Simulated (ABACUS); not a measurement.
TlI:

```
Tl I
1.0
     4.19800    0.00000    0.00000
     0.00000    4.19800    0.00000
     0.00000    0.00000    4.19800
Tl I
1 1
Direct
  0.00000 0.00000 0.00000
  0.50000 0.50000 0.50000
```

```yaml
Program: ABACUS 3.10.1
Task: single point
Functional: PBE
Potentials_or_basis: PseudoDojo NC SR 0.4.1 PBE standard
Cutoff: 1361 eV
Density_cutoff: 5442 eV
Basis: DZP LCAO (the cutoffs set its grid)
k_mesh: 6 × 6 × 6
Occupations: fermi-dirac, width 0.05 eV
Spin: no spin polarisation
```

On this cell: pressure 1.8 GPa; largest force zero by symmetry; band gap on the k mesh 1.59 eV, indirect (least direct gap 1.97 eV).

The same run follows on a disturbed copy (atoms moved at random, drawn with an rms of 0.05 Å):

```
Tl I
1.0
     4.19800    0.00000    0.00000
     0.00000    4.19800    0.00000
     0.00000    0.00000    4.19800
Tl I
1 1
Cartesian
  -0.0042 -0.0281 0.0252
  2.0945 2.1189 2.0769
```

Question: What changes?

Answer: The energy moves by +0.6 meV/atom; pressure 1.9 GPa; largest force 0.039 eV/Å; band gap on the k mesh 1.59 eV, indirect (least direct gap 1.98 eV).

Forces in eV/Å, atoms in the order of the input:
```
Tl   0.000  0.028 -0.027
I    0.000 -0.028  0.027
```

Caveats: the atomic orbitals were generated for these runs and aren't a published set; spin-orbit coupling is left out, which as a rule narrows the gap of such compounds by several tenths of an eV; the basis of atomic orbitals isn't converged, which shifts pressures, moduli and gaps.

A k mesh can miss the band edges.

Timing: of two timed runs behind this (PBE single point; inputs of 2 atoms), the shorter took 3.3 s of wall time and the longer 4.4 s, on 4 MPI ranks of Intel Xeon Platinum 8488C (Sapphire Rapids). Launch command: `OMP_NUM_THREADS=1 mpirun -np 4 abacus > log`. The hosts were shared, so the times are rough.
